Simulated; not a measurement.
# SrCu2B2O6 (I-42m): magnetic orders compared

The task here is to estimate one member of a computed series from the others.

Program: an electronic-structure code. Level of theory: DFT PBE+U (U_eff = 4 eV on Cu 3d), scalar-relativistic, plane waves, PAW. These are calculated values, not measurements.

### The starting structure

The structure is tetragonal, space group I-42m (No. 121). Conventional cell: a = 9.087 Å, b = 9.087 Å, c = 6.871 Å, α = 90.00°, β = 90.00°, γ = 90.00°. Sr (site symmetry 222) is surrounded by 8 O at 2.64 to 2.71 Å. Around Cu (site symmetry m) lie 4 O at 1.95 to 1.98 Å and 1 B at 2.34 Å. Around B (site symmetry m) lie 3 O at 1.37 to 1.39 Å. O (site symmetry m) is surrounded by 1 B at 1.37 Å and 2 Cu at 1.95 Å. O (site symmetry 1) is surrounded by 1 B at 1.39 Å and 1 Cu at 1.98 Å.

Coordinates:

```
Sr Cu B O
1.0
    -4.54352    4.54352    3.43528
     4.54352   -4.54352    3.43528
     4.54352    4.54352   -3.43528
Sr Cu B O
2 4 4 12
Direct
  0.50000 0.00000 0.50000
  0.00000 0.50000 0.50000
  0.39672 0.39672 0.22882
  0.60328 0.83210 0.00000
  0.16790 0.16790 0.77118
  0.83210 0.60328 0.00000
  0.53735 0.53735 0.59093
  0.46265 0.05358 0.00000
  0.94642 0.94642 0.40907
  0.05358 0.46265 0.00000
  0.60715 0.60715 0.80082
  0.39285 0.19367 0.00000
  0.80633 0.80633 0.19918
  0.19367 0.39285 0.00000
  0.40465 0.58660 0.47521
  0.41340 0.88861 0.81805
  0.11139 0.92943 0.52479
  0.07057 0.59535 0.18195
  0.59535 0.07057 0.18195
  0.58660 0.40465 0.47521
  0.88861 0.41340 0.81805
  0.92943 0.11139 0.52479
```

An earlier run at PBE+U (U_eff = 4 eV on Cu 3d) left this cell at 12.894 Å³/atom and 0.00 GPa (4×4×4 mesh).

Set-up of the first run:

Contents of input.yaml:

```yaml
crystal:
  lattice:
    - [-4.5435240855, 4.5435240855, 3.4352797261]
    - [4.5435240855, -4.5435240855, 3.4352797261]
    - [4.5435240855, 4.5435240855, -3.4352797261]
  atoms:
    - { symbol: Sr, position: [0.5, 0.0, 0.5] }
    - { symbol: Sr, position: [0.0, 0.5, 0.5] }
    - { symbol: Cu, position: [0.396718368, 0.396718368, 0.2288201994], spin: 1.0 }
    - { symbol: Cu, position: [0.603281632, 0.8321018314, 0.0], spin: -1.0 }
    - { symbol: Cu, position: [0.1678981686, 0.1678981686, 0.7711798006], spin: 1.0 }
    - { symbol: Cu, position: [0.8321018314, 0.603281632, 0.0], spin: -1.0 }
    - { symbol: B, position: [0.5373546532, 0.5373546532, 0.5909309616] }
    - { symbol: B, position: [0.4626453468, 0.0535763085, 0.0] }
    - { symbol: B, position: [0.9464236915, 0.9464236915, 0.4090690384] }
    - { symbol: B, position: [0.0535763085, 0.4626453468, 0.0] }
    - { symbol: O, position: [0.6071475524, 0.6071475524, 0.8008185907] }
    - { symbol: O, position: [0.3928524476, 0.1936710383, 0.0] }
    - { symbol: O, position: [0.8063289617, 0.8063289617, 0.1991814093] }
    - { symbol: O, position: [0.1936710383, 0.3928524476, 0.0] }
    - { symbol: O, position: [0.4046453204, 0.5865989872, 0.4752120951] }
    - { symbol: O, position: [0.4134010128, 0.888613108, 0.8180463332] }
    - { symbol: O, position: [0.111386892, 0.9294332252, 0.5247879049] }
    - { symbol: O, position: [0.0705667748, 0.5953546796, 0.1819536668] }
    - { symbol: O, position: [0.5953546796, 0.0705667748, 0.1819536668] }
    - { symbol: O, position: [0.5865989872, 0.4046453204, 0.4752120951] }
    - { symbol: O, position: [0.888613108, 0.4134010128, 0.8180463332] }
    - { symbol: O, position: [0.9294332252, 0.111386892, 0.5247879049] }
basis:
  ecutwfc: 420
  ecutrho_ratio: 4
kpoints:
  mp_grid: { grid: [3, 3, 3] }
hamiltonian:
  xc: pbe
  hubbard: { sites: [{ species: Cu, l: d, u_eff: 4.0 }] }
  pseudopotentials: { kind: paw, frozen_core: stored }
scf:
  occupations: { method: gaussian, width: 0.05 }
output:
  forces: true
  stress: true
  eigenvalues: true
  populations: true
  hubbard: { sites: [{ species: Cu, l: d }] }
magnetization:
  spin_polarized: true
```

On the command line:

```bash
> dft run input.yaml --threads 8 --pin off --max-ram 22528MiB --backend cpu --events-out ev --progress --plain --runs-dir out
```

Steps of the session up to this table: Coarse mesh, to find the state of the open shells; Antiferromagnetic, in the cell as typed; Ferrimagnetic, in the cell as typed.

One table of the session follows, with a row left open; its other results are not shown here.

It belongs to the step «The orders side by side». 

| order | above the lowest (meV/atom) | gap on the mesh (eV) |
| --- | --- | --- |
| ferromagnetic | 3.8 | 0.91 |
| antiferromagnetic, in the cell as typed (1) | ? | ? |
| antiferromagnetic, in the cell as typed (2) | 0.0 | 1.36 |
| ferrimagnetic, in the cell as typed | 1.1 | 1.18 |

Q: Estimate the row for antiferromagnetic, in the cell as typed (1) from the others.

The run gave: above the lowest (meV/atom): 0.5; gap on the mesh (eV): 1.27. In the column «above the lowest (meV/atom)» it lies between antiferromagnetic, in the cell as typed (2) (0.0) and ferrimagnetic, in the cell as typed (1.1).

To keep in mind: Only these orders were tried, at zero temperature; the one found in experiment may not be among them. Warnings in the runs' records: stability check not made.

Cost: 8 of the runs behind this (inputs of 22 atoms) needed 40 s to 7.2 min of wall time each (median 46 s), on 8 threads of Intel Xeon at 2.5 GHz (Skylake/Cascade Lake). Of these: PBE+U single point (3 runs), 40 to 46 s each; PBE+U fixed-volume relaxation, 2.2 min; PBE+U cell relaxation, 7.2 min. Each time covers all that its run computed. The hosts were shared with other jobs. The program was a development build.
